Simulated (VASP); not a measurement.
Crystal: CuS (Covellite).

```
CELL_PARAMETERS angstrom
1.88150 -3.28400 0.00000
1.88150 3.28400 0.00000
0.00000 0.00000 16.22500
ATOMIC_POSITIONS crystal
Cu 0.63770 0.36230 0.75000
Cu 0.36230 0.63770 0.25000
Cu 0.66280 0.33720 0.10700
Cu 0.33720 0.66280 0.60700
Cu 0.33720 0.66280 0.89300
Cu 0.66280 0.33720 0.39300
S 0.69320 0.30680 0.25000
S 0.30680 0.69320 0.75000
S 0.99920 0.00080 0.06270
S 0.00080 0.99920 0.56270
S 0.00080 0.99920 0.93730
S 0.99920 0.00080 0.43730
```

Base run:

- Program: VASP 6.6.1
- Functional: PBEsol
- Potentials or basis: VASP PAW PBE potentials, release 64 (Cu, S)
- Cutoff: 700 eV
- k mesh: 10 × 10 × 2
- Occupations: fermi-dirac, width 0.05 eV
- Spin: collinear spin, ferromagnetic start
- Starting moments: [1.0, 1.0, 1.0, 1.0, 1.0, 1.0, 0.0, 0.0, 0.0, 0.0, 0.0, 0.0] μB

Its results: band gap on the k mesh none (metal or under the smearing width); pressure -1.4 GPa; net moment 0.00 μB per cell; largest force 0.950 eV/Å.

The run is repeated on the same cell with these changes: potentials or basis from VASP PAW PBE potentials, release 64 (Cu, S) to VASP PAW PBE potentials, release 64 (Cu_pv, S); cutoff from 700 eV to 600 eV; valence electrons from 102 to 138. What comes out?

Band gap on the k mesh none (metal or under the smearing width); pressure -2.0 GPa; net moment 0.00 μB per cell; largest force 0.970 eV/Å.

Caveats: the PAW data sets were made with another functional, which shifts forces and pressure a little.

Timing: of two timed runs behind this (inputs of 12 atoms), the shorter needed 48 min of wall time and the longer 61 min, on one MPI rank of AMD EPYC 9R45 (Zen 5). Launch command: `mpirun -np 1 vasp_std > vasp.out`. The hosts were shared, so the times are rough.
